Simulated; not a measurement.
## CaSi: eigenvalues along the path

```xyz
4
Lattice="2.2950 -5.3975 0.0000 2.2950 5.3975 0.0000 0.0000 0.0000 3.9100" Properties=species:S:1:pos:R:3 pbc="T T T"
Ca    2.2950   -1.5113    0.9775
Ca    2.2950    1.5113    2.9325
Si    2.2950   -4.6419    0.9775
Si    2.2950    4.6418    2.9325
```

Atoms are numbered in the order listed.

The cell is COD entry 1537395, as deposited and not checked against the literature; nothing was relaxed.

These are results of DFT, PBE, all-electron LAPW, scalar-relativistic, not measurements.

Numerical set-up: a Γ-centred 9×9×9 k mesh, Fermi–Dirac smearing of 0.08 eV, basis error target 1 meV/atom, no spin polarisation.

Path points, in fractions of the reciprocal vectors: Γ (0.000, 0.000, 0.000), Y (-0.500, 0.500, 0.000), C0 (-0.295, 0.705, 0.000), Σ0 (0.295, 0.295, 0.000), Z (0.000, 0.000, 0.500), A0 (0.295, 0.295, 0.500), E0 (-0.295, 0.705, 0.500), T (-0.500, 0.500, 0.500). Levels in eV from the Fermi level; bands 23 to 32, counted from the lowest band of the run. The gap is zero.

```
# k(1/Å) point b23 b24 b25 b26 b27 b28 b29 b30 b31 b32
0.000 Γ -10.06 -5.28 -2.60 -2.26 -1.67 -0.19 0.82 0.87 2.79 3.01
0.073 - -10.05 -5.32 -2.54 -2.25 -1.67 -0.18 0.78 0.89 2.77 3.00
0.146 - -10.03 -5.43 -2.36 -2.24 -1.68 -0.16 0.68 0.94 2.73 2.94
0.218 - -10.00 -5.58 -2.23 -2.11 -1.68 -0.14 0.58 1.03 2.70 2.80
0.291 - -9.95 -5.75 -2.21 -1.82 -1.69 -0.15 0.50 1.15 2.60 2.69
0.364 - -9.91 -5.90 -2.20 -1.70 -1.52 -0.19 0.45 1.31 2.43 2.71
0.437 - -9.87 -6.02 -2.19 -1.71 -1.24 -0.21 0.37 1.50 2.34 2.57
0.509 - -9.84 -6.10 -2.18 -1.72 -1.05 -0.18 0.24 1.72 2.28 2.36
0.582 Y -9.83 -6.12 -2.17 -1.72 -0.98 -0.13 0.15 1.90 2.07 2.38
0.652 - -9.82 -6.11 -2.26 -1.72 -0.98 -0.04 0.16 1.74 1.91 2.58
0.722 - -9.81 -6.06 -2.48 -1.74 -0.99 0.16 0.20 1.29 1.94 2.60
0.792 - -9.77 -5.98 -2.77 -1.76 -1.01 0.25 0.41 0.86 2.00 2.43
0.862 - -9.74 -5.88 -3.08 -1.78 -1.04 0.16 0.61 0.67 2.10 2.26
0.932 - -9.69 -5.76 -3.38 -1.81 -1.08 -0.17 0.66 0.90 2.10 2.24
1.003 - -9.65 -5.61 -3.66 -1.84 -1.13 -0.54 0.81 1.12 1.96 2.43
1.073 - -9.62 -5.46 -3.88 -1.86 -1.19 -0.87 0.97 1.32 1.86 2.39
1.143 C0 -9.59 -5.31 -4.06 -1.87 -1.26 -1.14 1.13 1.52 1.79 2.35
1.222 - -9.59 -5.25 -4.09 -1.87 -1.55 -1.01 1.17 1.59 1.75 2.45
1.301 - -9.59 -5.21 -4.05 -1.87 -1.86 -0.86 1.19 1.59 1.71 2.72
1.380 - -9.59 -5.20 -3.99 -2.09 -1.87 -0.77 1.20 1.57 1.68 2.99
1.459 - -9.59 -5.20 -3.95 -2.18 -1.87 -0.74 1.20 1.56 1.66 3.04
1.538 - -9.59 -5.20 -3.99 -2.09 -1.87 -0.77 1.20 1.57 1.68 2.99
1.617 - -9.59 -5.21 -4.05 -1.87 -1.86 -0.86 1.19 1.59 1.71 2.72
1.696 - -9.59 -5.25 -4.09 -1.87 -1.55 -1.01 1.17 1.59 1.75 2.45
1.775 Σ0 -9.59 -5.31 -4.06 -1.87 -1.26 -1.14 1.13 1.52 1.79 2.35
1.876 - -9.59 -5.12 -4.21 -1.87 -1.41 -1.37 1.27 1.74 1.83 2.40
1.977 - -9.63 -5.00 -4.22 -1.86 -1.50 -1.47 1.22 1.77 2.17 2.59
2.078 - -9.70 -4.98 -4.10 -1.83 -1.58 -1.39 1.04 1.87 2.51 2.52
2.179 - -9.80 -5.03 -3.86 -1.79 -1.69 -1.11 0.83 2.05 2.23 2.45
2.280 - -9.90 -5.11 -3.54 -1.81 -1.74 -0.75 0.67 1.73 2.30 2.45
2.381 - -9.99 -5.20 -3.17 -1.94 -1.70 -0.41 0.63 1.28 2.54 2.62
2.482 - -10.04 -5.26 -2.81 -2.11 -1.68 -0.23 0.76 0.94 2.68 3.00
2.583 Γ -10.06 -5.28 -2.60 -2.26 -1.67 -0.19 0.82 0.87 2.79 3.01
2.684 - -10.03 -5.28 -2.57 -2.24 -2.01 0.13 0.77 0.83 2.70 3.08
2.784 - -9.92 -5.30 -2.62 -2.48 -2.19 0.53 0.68 0.83 2.47 2.48
2.885 - -9.73 -5.40 -3.13 -2.34 -2.11 0.22 0.73 1.12 2.00 2.24
2.985 - -9.48 -5.68 -3.40 -2.17 -2.01 -0.11 0.38 1.22 1.87 2.24
3.086 - -9.16 -6.15 -3.39 -2.01 -1.87 -0.44 -0.07 0.94 1.99 2.54
3.186 - -8.77 -6.70 -3.18 -1.97 -1.70 -0.75 -0.39 0.55 2.21 2.82
3.286 - -8.32 -7.27 -2.86 -2.15 -1.51 -1.03 -0.41 0.16 2.47 2.87
3.387 Z -7.82 -7.82 -2.50 -2.50 -1.28 -1.28 -0.18 -0.18 2.71 2.71
3.488 - -7.81 -7.81 -2.49 -2.49 -1.34 -1.34 -0.15 -0.15 2.73 2.73
3.589 - -7.79 -7.79 -2.49 -2.49 -1.48 -1.48 -0.06 -0.06 2.73 2.73
3.690 - -7.75 -7.75 -2.50 -2.50 -1.67 -1.67 0.08 0.08 2.67 2.67
3.791 - -7.71 -7.71 -2.52 -2.52 -1.85 -1.85 0.24 0.24 2.59 2.59
3.892 - -7.67 -7.67 -2.56 -2.56 -2.00 -2.00 0.39 0.39 2.58 2.58
3.993 - -7.64 -7.64 -2.64 -2.64 -2.07 -2.07 0.51 0.51 2.74 2.74
4.094 - -7.61 -7.61 -2.76 -2.76 -2.07 -2.07 0.60 0.60 3.06 3.06
4.195 A0 -7.60 -7.60 -2.90 -2.90 -2.00 -2.00 0.71 0.71 2.88 2.88
4.274 - -7.60 -7.60 -2.85 -2.85 -2.02 -2.02 0.63 0.63 3.05 3.05
4.353 - -7.61 -7.61 -2.81 -2.81 -2.01 -2.01 0.51 0.51 3.23 3.23
4.432 - -7.61 -7.61 -2.78 -2.78 -1.99 -1.99 0.41 0.41 3.26 3.26
4.511 - -7.61 -7.61 -2.77 -2.77 -1.98 -1.98 0.36 0.36 3.26 3.26
4.590 - -7.61 -7.61 -2.78 -2.78 -1.99 -1.99 0.41 0.41 3.26 3.26
4.669 - -7.61 -7.61 -2.81 -2.81 -2.01 -2.01 0.51 0.51 3.23 3.23
4.748 - -7.60 -7.60 -2.85 -2.85 -2.02 -2.02 0.63 0.63 3.05 3.05
4.828 E0 -7.60 -7.60 -2.90 -2.90 -2.00 -2.00 0.71 0.71 2.88 2.88
4.898 - -7.60 -7.60 -2.99 -2.99 -1.91 -1.91 0.81 0.81 2.60 2.60
4.968 - -7.60 -7.60 -3.09 -3.09 -1.79 -1.79 0.95 0.95 2.32 2.32
5.038 - -7.61 -7.61 -3.18 -3.18 -1.66 -1.66 1.11 1.11 2.04 2.04
5.108 - -7.62 -7.62 -3.26 -3.26 -1.51 -1.51 1.31 1.31 1.78 1.78
5.178 - -7.63 -7.63 -3.32 -3.32 -1.35 -1.35 1.47 1.47 1.62 1.62
5.248 - -7.64 -7.64 -3.37 -3.37 -1.21 -1.21 1.32 1.32 1.83 1.83
5.318 - -7.65 -7.65 -3.40 -3.40 -1.11 -1.11 1.18 1.18 2.12 2.12
5.388 T -7.65 -7.65 -3.40 -3.40 -1.07 -1.07 1.13 1.13 2.41 2.41
```

Time and hardware: the run behind this (4 atoms in its input) took 79 s of wall time on one thread (processor not recorded). The command was `dft run input.yaml --threads 1 --pin off --max-ram 3072MiB --backend cpu --events-out ev --progress --plain --runs-dir out`. The program was a development build.
